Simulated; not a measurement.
## Non-collinear states of MnPt (P4/mmm)

```
CELL_PARAMETERS angstrom
2.83000 0.00000 0.00000
0.00000 2.83000 0.00000
0.00000 0.00000 7.32000
ATOMIC_POSITIONS crystal
Mn 0.00000 0.00000 0.00000
Mn 0.00000 0.00000 0.50000
Pt 0.50000 0.50000 0.25000
Pt 0.50000 0.50000 0.75000
```

Geometry: a structure as deposited in COD, repeated to hold the magnetic orders; nothing is relaxed.

Functional, mesh and filling: PBE, 11×11×4 k mesh, Fermi–Dirac smearing of 0.05 eV. PAW means the program on its default frozen-core files. Site moments are integrated in spheres about the atoms. Start moments (μB): Mn1 3.7, Mn2 3.7, Pt3 0.4, Pt4 0.4.

The runs use spinors without spin–orbit coupling. In the held states a penalty keeps the direction of every atom that starts with a moment, the untilted ones along z, with sizes free, and the energy is taken at the target. Energies count from the run that starts parallel.

| state | ΔF PAW (meV/atom) | largest moment, PAW (μB) | size of M, PAW (μB/cell) | directions kept |
| --- | --- | --- | --- | --- |
| parallel moments on spinors | 0.0 | 3.71 | ? | yes |
| Mn2 tilted by 20° from z and held | +0.7 | 3.72 | 8.16 | yes |
| Mn2 tilted by 50° from z and held | ? | 3.72 | 7.41 | yes |
| Mn2 tilted by 90° from z and held | -5.4 | 3.74 | 5.64 | yes |
| start Mn1↑ Mn2↓ Pt3↑ Pt4↑ on spinors | -30.9 | 3.76 | 0.00 | no |

Give the missing entry: row "Mn2 tilted by 50° from z and held", column "ΔF PAW (meV/atom)".

+2.0.

Fill in "size of M, PAW (μB/cell)" for the row "parallel moments on spinors".

8.31.

For the state «Mn2 tilted by 20° from z and held», by PAW: Site moments (μB): Mn1 (0.00, 0.00, 3.71); Mn2 (1.27, 0.00, 3.49); Pt3 (0.01, 0.00, 0.35); Pt4 (0.01, 0.00, 0.35). Cell moment 8.16 μB.

The runs typed with the search for lower states off end where their start leads. Spin–orbit coupling is left out although heavy atoms are present. None of this fixes the real material's magnetic order: only patterns that fit the cell were computed, at zero temperature, with a functional that can overstate moments. Left out because they lost a held moment or its direction: PAW, Mn2 tilted by 130° from z and held; PAW, Mn2 tilted by 160° from z and held.

Cost: 5 timed runs behind this (inputs of 4 atoms) took 43 to 80 s of wall time each (median 61 s), on 2 threads of Arm Neoverse V2. Launch command: `dft run input.yaml --threads 2 --pin off --max-ram 6144MiB --backend cpu --events-out ev --progress --plain --runs-dir out`. The hosts were shared, so the times are rough. The program was a development build.
